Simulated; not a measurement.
**Zone-centre modes in SnF$_{3}$**

All numbers below come from an electronic-structure code, DFT PBE+D3(BJ), scalar-relativistic, plane waves, PAW. The runs took a 420 eV cutoff, a Γ-centred 6×6×6 mesh and Gaussian smearing (0.05 eV). No spin polarisation.

The undisturbed cell (relaxed at this level):

```
Sn F
1.0
     0.00000    4.38324    4.38324
     4.38324    0.00000    4.38324
     4.38324    4.38324    0.00000
Sn F
2 6
Direct
  0.00000 0.00000 0.00000
  0.50000 0.50000 0.50000
  0.72853 0.27147 0.27147
  0.27147 0.72853 0.27147
  0.27147 0.72853 0.72853
  0.72853 0.27147 0.72853
  0.27147 0.27147 0.72853
  0.72853 0.72853 0.27147
```

Harmonic modes by finite displacements of 0.02 Å, without the LO–TO term.

At this geometry, is the structure stable against these modes?

No: 3 modes are unstable, the strongest at 36i cm⁻¹.

List the wavenumbers in cm⁻¹.

36i, 36i, 36i, 0, 0, 0, 109, 109, 109, 119, 119, 119, 206, 206, 206, 214, 214, 214, 421, 421, 458, 458, 458, 526.

Cost: 1 run of about 1.7 core-minutes, on Arm Neoverse V2 (shared hosts).